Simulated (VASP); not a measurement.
Wanted: the native input for a VASP 6.6.1 run.

| Quantity | Value |
| --- | --- |
| Task | relaxation of cell and atoms |
| Functional | PBEsol |
| Potentials or basis | VASP PAW PBE potentials, release 64 (Zr_sv, Ge_d, Te) |
| Cutoff | 600 eV |
| k mesh | 10 × 10 × 6 |
| Occupations | methfessel-paxton, width 0.1 eV |
| Spin | no spin polarisation |
| Further INCAR settings | ALGO = Normal; EDIFF = 1e-07; IBRION = 2; EDIFFG = -0.005; NSW = 90; ISIF = 3 |

The structure of ZrGeTe lies in POSCAR:

```
ZrGeTe                                  
1.0
    3.8401193474      0.0000000000      0.0000000000
    0.0000000000      3.8401193474      0.0000000000
   -0.0000000000      0.0000000000      8.5806277318
  Zr              Ge              Te            
     2     2     2
Direct
     0.0000000000000000    0.5000000000000000    0.2479611380626183
     0.5000000000000000    0.0000000000000000    0.7520388619373817
     0.0000000000000000    0.0000000000000000    0.0000000000000000
     0.5000000000000000    0.5000000000000000    0.0000000000000000
     0.0000000000000000    0.5000000000000000    0.6203122183147642
     0.5000000000000000    0.0000000000000000    0.3796877816852358
```

The input as run:

INCAR

```
SYSTEM = ZrGeTe
PREC = Accurate ; ENCUT = 600
EDIFF = 1E-7 ; ISMEAR = 1
SIGMA = 0.1 ; LREAL = .False.
LASPH = .True. ; NELM = 80
ALGO = Normal ; ISIF = 3
LWAVE = .False. ; LCHARG = .False.
GGA = PS ; IBRION = 2
NSW = 90 ; EDIFFG = -0.005
KPAR = 2
```

KPOINTS

```
regular mesh
0
Gamma
  10 10 6
  0 0 0
```

Potentials or basis: VASP PAW PBE potentials, release 64 (Zr_sv, Ge_d, Te).

The run is started by

```bash
$ cat potpaw_PBE.64/Zr_sv/POTCAR potpaw_PBE.64/Ge_d/POTCAR potpaw_PBE.64/Te/POTCAR > POTCAR
$ mpirun -np 2 vasp_std > vasp.out
```

Results of the run:

```yaml
Relaxed_volume: 21.10 Å³/atom
Relaxed_cell: a = 3.842 Å, b = 3.842 Å, c = 8.577 Å, α = 90.00°, β = 90.00°, γ = 90.00°
Space_group_after_relaxing_to_0.05_Å: P4/nmm (No. 129)
Energy_gained_by_relaxing: 0.0 meV/atom
Ionic_steps: 4
Pressure_after_relaxing: 0.0 GPa
Largest_force_after_relaxing: 0.004 eV/Å
Band_gap_on_the_k_mesh: none (metal or under the smearing width)
```

Caveat: the PAW data sets were made with another functional, which shifts forces and pressure a little.

It took 4 min on 2 MPI ranks on Intel(R) Xeon(R) 6975P-C (Granite Rapids), with other jobs on the host, peak memory 0.59 GiB a rank.
